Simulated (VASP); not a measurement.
# CdAu (Pm-3m) in VASP: a series of runs, part 2 of 2

VASP 6.6.1. The steps go on from the part before.

### Step 4. Single point, HF+D3(BJ), spin-orbit coupling, no magnetisation (volume scaled by 1.15)

Contents of POSCAR:

```
CdAu
1.0
    3.4783293165      0.0000000000      0.0000000000
    0.0000000000      3.4783293165      0.0000000000
    0.0000000000      0.0000000000      3.4783293165
Au Cd
1 1
Cartesian
    0.0000000000      0.0000000000      0.0000000000
    1.7391646582      1.7391646582      1.7391646582
```

Contents of INCAR.step1:

```
SYSTEM = CdAu
  ALGO = Normal
  EDIFF = 1E-5
  ENCUT = 500
  GGA = PE
  GGA_COMPAT = .False.
  ISIF = 2
  ISMEAR = -1
  LASPH = .True.
  LCHARG = .False.
  LMAXMIX = 4
  LNONCOLLINEAR = .True.
  LORBIT = 11
  LREAL = .False.
  LSORBIT = .True.
  LWAVE = .True.
  MAGMOM = 0 0 0 0 0 0
  NBANDS = 35
  NELM = 100
  PREC = Accurate
  SIGMA = 0.02
```

Contents of INCAR.step2:

```
SYSTEM = CdAu
  AEXX = 1.0
  AGGAC = 0.0
  ALDAC = 0.0
  ALGO = Normal
  EDIFF = 1E-6
  ENCUT = 500
  GGA = PE
  GGA_COMPAT = .False.
  HFRCUT = -1
  ISIF = 2
  ISMEAR = -1
  ISTART = 1
  IVDW = 12
  LASPH = .True.
  LCHARG = .False.
  LHFCALC = .True.
  LMAXMIX = 4
  LNONCOLLINEAR = .True.
  LORBIT = 11
  LREAL = .False.
  LSORBIT = .True.
  LWAVE = .False.
  MAGMOM = 0 0 0 0 0 0
  NBANDS = 35
  NELM = 100
  PREC = Accurate
  PRECFOCK = Fast
  SIGMA = 0.02
```

Contents of KPOINTS:

```
k-points
0
Gamma
  4 4 4
  0 0 0
```

Potentials or basis: VASP PAW PBE potentials, release 64 (Au, Cd).

Launch:

```
$ cat potpaw_PBE.64/Au/POTCAR potpaw_PBE.64/Cd/POTCAR > POTCAR
$ cp INCAR.step1 INCAR
$ mpirun -np 1 vasp_ncl > vasp.out
$ cp INCAR.step2 INCAR
$ mpirun -np 1 vasp_ncl > vasp.out
```

OUTCAR:

```text
SYSTEM = CdAu
   AEXX = 1.0
   EDIFF = 1E-6
   ENCUT = 500
   GGA = PE
   ISIF = 2
   ISMEAR = -1
   ISTART = 1
   IVDW = 12
   LASPH = .True.
   LHFCALC = .True.
   LNONCOLLINEAR = .True.
   LORBIT = 11
   LREAL = .False.
   LSORBIT = .True.
   NELM = 100
   PREC = Accurate
   PRECFOCK = Fast
 IVDW          = 12

 ion  position               nearest neighbor table
   1  0.000  0.000  0.000-   2 3.01   2 3.01   2 3.01   2 3.01   2 3.01   2 3.01   2 3.01   2 3.01

   2  0.500  0.500  0.500-   1 3.01   1 3.01   1 3.01   1 3.01   1 3.01   1 3.01   1 3.01   1 3.01

  LATTYP: Found a simple cubic cell.
 ALAT       =     3.4783293165

  Lattice vectors:

 A1 = (   3.4783293165,   0.0000000000,   0.0000000000)
 A2 = (   0.0000000000,   3.4783293165,   0.0000000000)
 A3 = (   0.0000000000,   0.0000000000,   3.4783293165)

Analysis of symmetry for initial positions (statically):
=====================================================================
 Subroutine PRICEL returns:
 Original cell was already a primitive cell.

 Routine SETGRP: Setting up the symmetry group for a
 simple cubic supercell.

 Subroutine GETGRP returns: Found 48 space group operations
 (whereof 48 operations were pure point group operations)
 out of a pool of 48 trial point group operations.

The static configuration has the point symmetry O_h .

Analysis of symmetry for dynamics (positions and initial velocities):
=====================================================================
 Subroutine PRICEL returns:
 Original cell was already a primitive cell.

 Routine SETGRP: Setting up the symmetry group for a
 simple cubic supercell.

 Subroutine GETGRP returns: Found 48 space group operations
 (whereof 48 operations were pure point group operations)
[... 573 lines left out ...]
      0.00000      0.00000      0.00000         0.000000      0.000000      0.000000
      1.73916      1.73916      1.73916         0.000000      0.000000      0.000000
 -----------------------------------------------------------------------------------
    total drift:                                0.000000      0.000000      0.000000

  FREE ENERGIE OF THE ION-ELECTRON SYSTEM (eV)
  ---------------------------------------------------
  free  energy   TOTEN  =        -9.0488953653 eV

  energy  without entropy=       -9.0488953653  energy(sigma->0) =       -9.04889537

 Spin-Orbit-Coupling matrix elements

 Ion:    1  E_soc:     -0.5003272
 l=   1
     0.0000000    -0.0231768    -0.0231768
    -0.0231768     0.0000000    -0.0231768
    -0.0231768    -0.0231768     0.0000000
 l=   2
     0.0000000    -0.0135566     0.0000000    -0.0135566    -0.0466545
    -0.0135566     0.0000000    -0.0349909    -0.0135566    -0.0116636
     0.0000000    -0.0349909     0.0000000    -0.0349909     0.0000000
    -0.0135566    -0.0135566    -0.0349909     0.0000000    -0.0116636
    -0.0466545    -0.0116636     0.0000000    -0.0116636     0.0000000
 l=   3
     0.0000000     0.0000000     0.0000000     0.0000000     0.0000000     0.0000000     0.0000000
     0.0000000     0.0000000     0.0000000     0.0000000     0.0000000     0.0000000     0.0000000
     0.0000000     0.0000000     0.0000000     0.0000000     0.0000000     0.0000000     0.0000000
     0.0000000     0.0000000     0.0000000     0.0000000     0.0000000     0.0000000     0.0000000
     0.0000000     0.0000000     0.0000000     0.0000000     0.0000000     0.0000000     0.0000000
     0.0000000     0.0000000     0.0000000     0.0000000     0.0000000     0.0000000     0.0000000
     0.0000000     0.0000000     0.0000000     0.0000000     0.0000000     0.0000000     0.0000000

 Ion:    2  E_soc:     -0.0358871
 l=   1
     0.0000000     0.0006163     0.0006163
     0.0006163     0.0000000     0.0006163
     0.0006163     0.0006163     0.0000000
 l=   2
     0.0000000    -0.0011494     0.0000000    -0.0011494    -0.0054481
    -0.0011494     0.0000000    -0.0040861    -0.0011494    -0.0013620
     0.0000000    -0.0040861     0.0000000    -0.0040861     0.0000000
    -0.0011494    -0.0011494    -0.0040861     0.0000000    -0.0013620
    -0.0054481    -0.0013620     0.0000000    -0.0013620     0.0000000
 l=   3
     0.0000000     0.0000000     0.0000000     0.0000000     0.0000000     0.0000000     0.0000000
     0.0000000     0.0000000     0.0000000     0.0000000     0.0000000     0.0000000     0.0000000
     0.0000000     0.0000000     0.0000000     0.0000000     0.0000000     0.0000000     0.0000000
     0.0000000     0.0000000     0.0000000     0.0000000     0.0000000     0.0000000     0.0000000
     0.0000000     0.0000000     0.0000000     0.0000000     0.0000000     0.0000000     0.0000000
     0.0000000     0.0000000     0.0000000     0.0000000     0.0000000     0.0000000     0.0000000
     0.0000000     0.0000000     0.0000000     0.0000000     0.0000000     0.0000000     0.0000000

 total charge

# of ion       s       p       d       tot
------------------------------------------
    1        0.581   0.250   8.992   9.823
    2        0.397   0.263   9.657  10.317
--------------------------------------------------
tot          0.978   0.513  18.649  20.140

 magnetization (x)

# of ion       s       p       d       tot
------------------------------------------
    1       -0.000  -0.000   0.000  -0.000
    2        0.000   0.000  -0.000   0.000
--------------------------------------------------
tot         -0.000  -0.000   0.000  -0.000

 magnetization (y)

# of ion       s       p       d       tot
------------------------------------------
    1        0.000  -0.000   0.000  -0.000
    2       -0.000   0.000  -0.000  -0.000
--------------------------------------------------
tot         -0.000  -0.000  -0.000  -0.000

 magnetization (z)

# of ion       s       p       d       tot
------------------------------------------
    1        0.000  -0.000   0.000  -0.000
    2       -0.000   0.000   0.000   0.000
--------------------------------------------------
tot         -0.000  -0.000   0.000  -0.000
```

OUTCAR.step1:

```text
SYSTEM = CdAu
   EDIFF = 1E-5
   ENCUT = 500
   GGA = PE
   ISIF = 2
   ISMEAR = -1
   LASPH = .True.
   LNONCOLLINEAR = .True.
   LORBIT = 11
   LREAL = .False.
   LSORBIT = .True.
   NELM = 100
   PREC = Accurate

[... 671 lines left out ...]

# of ion       s       p       d       tot
------------------------------------------
    1       -0.000  -0.000   0.000  -0.000
    2        0.000   0.000  -0.000   0.000
--------------------------------------------------
tot         -0.000  -0.000  -0.000  -0.000

 magnetization (z)

# of ion       s       p       d       tot
------------------------------------------
    1       -0.000   0.000   0.000   0.000
    2        0.000  -0.000   0.000   0.000
--------------------------------------------------
tot          0.000   0.000   0.000   0.000
```

Wall time 33 min (1 thread of Intel Xeon Platinum 8488C (Sapphire Rapids), shared host); peak memory 0.26 GiB.

What came out:

| Quantity | Value |
| --- | --- |
| Free energy | -9.0489 eV |
| Pressure | -19.9 GPa |
| Valence electrons inside the program's atomic spheres | Au 9.82; Cd 10.32 |
| Dispersion energy per atom | -2.064 eV |

Caveat: the k mesh is coarse (spacing up to 0.45 Å⁻¹), so the values aren't converged, least of all with exact exchange; the PAW data sets were made with another functional, which shifts forces and pressure a little.

### Step 5. Relaxation of cell and atoms, vdW-DF-cx, spin-orbit coupling, no magnetisation

Contents of run.py:

```python
from ase.calculators.vasp import Vasp
from ase.filters import UnitCellFilter
from ase.io import read
from ase.optimize import LBFGS

atoms = read('CdAu.cif', primitive_cell=True, subtrans_included=False)
calc = Vasp(
    directory='calc',
    xc='vdw-df-cx',
    pp='PBE',
    setups='recommended',
    prec='Accurate',
    encut=600,
    ediff=1e-07,
    ismear=1,
    sigma=0.2,
    lreal=False,
    lasph=True,
    nelm=100,
    algo='Normal',
    isif=2,
    lwave=False,
    lcharg=False,
    lnoncollinear=True,
    lorbit=11,
    lsorbit=True,
    gga_compat=False,
    lmaxmix=4,
    kpts=[6, 6, 6],
    gamma=True,
)
atoms.calc = calc
opt = LBFGS(UnitCellFilter(atoms), trajectory='relax.traj')
converged = opt.run(fmax=0.01, steps=40)
print('converged:', converged)

print('energy (eV):', atoms.get_potential_energy())
print('free energy (eV):', atoms.get_potential_energy(force_consistent=True))
print('forces (eV/A):')
print(atoms.get_forces())
print('stress (eV/A^3, Voigt):', atoms.get_stress())
print('Fermi level (eV):', calc.get_fermi_level())
print('cell (A, degrees):', atoms.cell.cellpar())
print('volume (A^3):', atoms.get_volume())
print('scaled positions:')
print(atoms.get_scaled_positions())
```

Contents of CdAu.cif:

```cif
data_CdAu
_cell_length_a 3.32000000
_cell_length_b 3.32000000
_cell_length_c 3.32000000
_cell_angle_alpha 90.00000000
_cell_angle_beta 90.00000000
_cell_angle_gamma 90.00000000
_space_group_name_H-M_alt 'Pm-3m'
_space_group_name_Hall '-P 4 2 3'
_space_group_IT_number 221
loop_
_space_group_symop_operation_xyz
'x,y,z'
'-x,-y,-z'
'-y,x,z'
'y,-x,-z'
'-x,-y,z'
'x,y,-z'
'y,-x,z'
'-y,x,-z'
'x,-y,-z'
'-x,y,z'
'-y,-x,-z'
'y,x,z'
'-x,y,-z'
'x,-y,z'
'y,x,-z'
'-y,-x,z'
'z,x,y'
'-z,-x,-y'
'z,-y,x'
'-z,y,-x'
'z,-x,-y'
'-z,x,y'
'z,y,-x'
'-z,-y,x'
'-z,x,-y'
'z,-x,y'
'-z,-y,-x'
'z,y,x'
'-z,-x,y'
'z,x,-y'
'-z,y,x'
'z,-y,-x'
'y,z,x'
'-y,-z,-x'
'x,z,-y'
'-x,-z,y'
'-y,z,-x'
'y,-z,x'
'-x,z,y'
'x,-z,-y'
'-y,-z,x'
'y,z,-x'
'-x,-z,-y'
'x,z,y'
'y,-z,-x'
'-y,z,x'
'x,-z,y'
'-x,z,-y'
loop_
_atom_site_label
_atom_site_type_symbol
_atom_site_symmetry_multiplicity
_atom_site_Wyckoff_symbol
_atom_site_fract_x
_atom_site_fract_y
_atom_site_fract_z
_atom_site_occupancy
Au1 Au 1 a 0.0000000000 0.0000000000 0.0000000000 1
Cd1 Cd 1 b 0.5000000000 0.5000000000 0.5000000000 1
```

Launch:

```
$ python run.py
```

It took 5.3 min on 1 thread of Intel Xeon Platinum 8488C (Sapphire Rapids), shared host; peak memory 0.5 GiB.

It converged, with:

* Free energy: 0.7948 eV
* Relaxed volume: 18.42 Å³/atom
* Relaxed cell: a = 3.327 Å, b = 3.327 Å, c = 3.327 Å, α = 90.00°, β = 90.00°, γ = 90.00°
* Space group after relaxing (to 0.05 Å): Pm-3m (No. 221)
* Energy gained by relaxing: 0.4 meV/atom
* Ionic steps: 3
* Pressure after relaxing: 0.0 GPa
* Valence electrons inside the program's atomic spheres: Au 9.67; Cd 10.34

Step by step:
| step | energy change (eV) | largest force (eV/Å) | pressure (GPa) | volume (Å³) |
| --- | --- | --- | --- | --- |
| 1 | 0.0000 | 0.0000 | 0.79 | 36.59 |
| 2 | -0.0003 | 0.0000 | 0.56 | 36.67 |
| 3 | -0.0009 | 0.0000 | 0.01 | 36.84 |

Final structure:
```xyz
2
Lattice="3.3274 0.0000 0.0000 0.0000 3.3274 0.0000 0.0000 0.0000 3.3274" Properties=species:S:1:pos:R:3 pbc="T T T"
Au    0.0000    0.0000    0.0000
Cd    1.6637    1.6637    1.6637
```

Caveat: the PAW data sets were made with another functional, which shifts forces and pressure a little. Zero-point motion and thermal expansion aren't in these numbers.

### Step 6. Summary

```csv
task,level,potentials or basis,spin,cell,k mesh,cutoff (eV),smearing,grid for exact exchange (PRECFOCK),exchange at q = 0,optimiser,mesh quality,pressure (GPa)
single point,PBE,"VASP PAW PBE potentials, release 64 (Au_GW, Cd_GW)",off,as given,8 × 8 × 8,550,gaussian 0.02 eV,-,-,-,not flagged,6.4
single point,HF+D3(BJ),"VASP PAW PBE potentials, release 64 (Au, Cd)","SOC, no magnetisation",volume scaled by 1.15,4 × 4 × 4,500,fermi-dirac 0.02 eV,Fast,truncated,-,coarse,-19.9
relaxation of cell and atoms,vdW-DF-cx,"VASP PAW PBE potentials, release 64 (Au, Cd)","SOC, no magnetisation",relaxed,6 × 6 × 6,600,methfessel-paxton 0.2 eV,-,-,LBFGS,not flagged,0.0
```

Caveats: some runs use coarse meshes; the PAW data sets were made with another functional, which shifts forces and pressure a little (some runs).

Absolute energies hang on the potentials; compare differences alone.
